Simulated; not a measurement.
**MnSe: the effect of target pressure**

MnSe:

```
Se Mn
1.0
     0.00000    2.91000    2.91000
     2.91000    0.00000    2.91000
     2.91000    2.91000    0.00000
Se Mn
1 1
Cartesian
  4.3650 4.3650 4.3650
  0.0000 0.0000 0.0000
```

Alike in all runs:

```yaml
Program: an electronic-structure code
Task: relaxation of cell and atoms
Functional: PBEsol
Potentials_or_basis: all-electron LAPW, scalar-relativistic
Basis_error_allowed: 0.001 eV/atom
k_mesh: 8 × 8 × 8
Occupations: fermi-dirac, width 0.05 eV
Spin: collinear spin, ferromagnetic start
Starting_moments: "[0.0, 4.0] μB"
```

Each run relaxes the cell or the atoms first.

```tsv
target pressure	relaxed volume (Å³/atom)	moment (μB)
0 GPa	24.49	4.87
5 GPa	21.77	4.45
10 GPa	19.79	3.96
30 GPa	?	?
```

Task: What does the run with target pressure 30 GPa give?

Result: Relaxed volume 15.07 Å³/atom; moment 0.19 μB.

Worked out: A straight line through the other rows of the relaxed volume, of slope -0.47 Å³/atom per GPa, extrapolates to 10.27 Å³/atom, against the run's 15.07. A straight line through the other rows of the moment, of slope -0.091 μB per GPa, extrapolates to 2.15 μB, against the run's 0.19.

Caveats: a cell with one magnetic atom can't hold antiferromagnetic order, which such compounds often take (some runs); the volume moved by over 15 % (some runs); the moment fell far below its start of 4 μB, so a state of higher moment may lie lower in energy (some runs); the starting moments weren't kept (some runs).

Timing: 4 timed runs behind this (PBEsol cell relaxation; inputs of 2 atoms) took 54 s to 2.4 min of wall time each, on 2 threads of Arm Neoverse V1. Launch command: `dft run input.yaml --threads 2 --pin off --max-ram 6144MiB --backend cpu --events-out ev --progress --plain --runs-dir out`. The hosts were shared with other jobs. The program was a development build.
